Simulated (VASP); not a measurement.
Set up this calculation in VASP 6.6.1, as the native input.

| Item | Value |
| --- | --- |
| Task | electron localisation function |
| Functional | optB86b-vdW |
| Potentials or basis | VASP PAW PBE potentials, release 64 (Yb, Se) |
| Cutoff | 520 eV |
| k mesh | 8 × 8 × 8 |
| Occupations | fermi-dirac, width 0.1 eV |
| Spin | collinear spin, random start |
| Starting moments | [0.55, 0.0] μB |
| Hubbard terms | Yb f U = 6 eV |
| Further INCAR settings | ADDGRID = True; ALGO = Normal; EDIFF = 1e-06 |

The structure of YbSe lies in POSCAR:

```
YbSe
1.0
    0.0000000000      2.9721031111      2.9721031111
    2.9721031111      0.0000000000      2.9721031111
    2.9721031111      2.9721031111      0.0000000000
Yb Se
1 1
Direct
    0.0000000000      0.0000000000      0.0000000000
    0.5000000000      0.5000000000      0.5000000000
```

The cell isn't the ideal one: volume scaled by 1.04.

The input as run:

INCAR

```
SYSTEM = YbSe
PREC = Accurate
ENCUT = 520
EDIFF = 1E-6
ISMEAR = -1
SIGMA = 0.1
LREAL = .False.
LASPH = .True.
NELM = 120
ALGO = Normal
ISIF = 2
LWAVE = .False.
LCHARG = .True.
ISPIN = 2
MAGMOM = 0.55 0
LORBIT = 11
LMAXMIX = 6
LDAU = .True.
LDAUTYPE = 2
LDAUL = 3 -1
LDAUU = 6 0
LDAUJ = 0 0
LDAUPRINT = 1
GGA = MK
LUSE_VDW = .True.
AGGAC = 0.0
PARAM1 = 0.1234
PARAM2 = 1.0
LELF = .True.
ADDGRID = .True.
```

KPOINTS

```
Automatic mesh
0
Gamma
  8 8 8
  0 0 0
```

Potentials or basis: VASP PAW PBE potentials, release 64 (Yb, Se).

Run with:

```sh
$ cat potpaw_PBE.64/Yb/POTCAR potpaw_PBE.64/Se/POTCAR > POTCAR
$ mpirun -np 1 vasp_std > vasp.out
```

It gave:

- Pressure: -1.2 GPa
- Band gap on the k mesh: 0.88 eV, indirect (least direct gap 1.17 eV)
- Net moment: 0.00 μB per cell
- Valence electrons inside the program's atomic spheres: Yb 22.25; Se 3.92

Caveat: the PAW data sets were made with another functional, which shifts forces and pressure a little; spin-orbit coupling is left out, which moves the levels of the heavy elements.

Wall time 110 s on 1 thread of AMD EPYC 9R45 96-Core Processor (Zen 5), with other jobs on the host, peak memory 0.45 GiB.
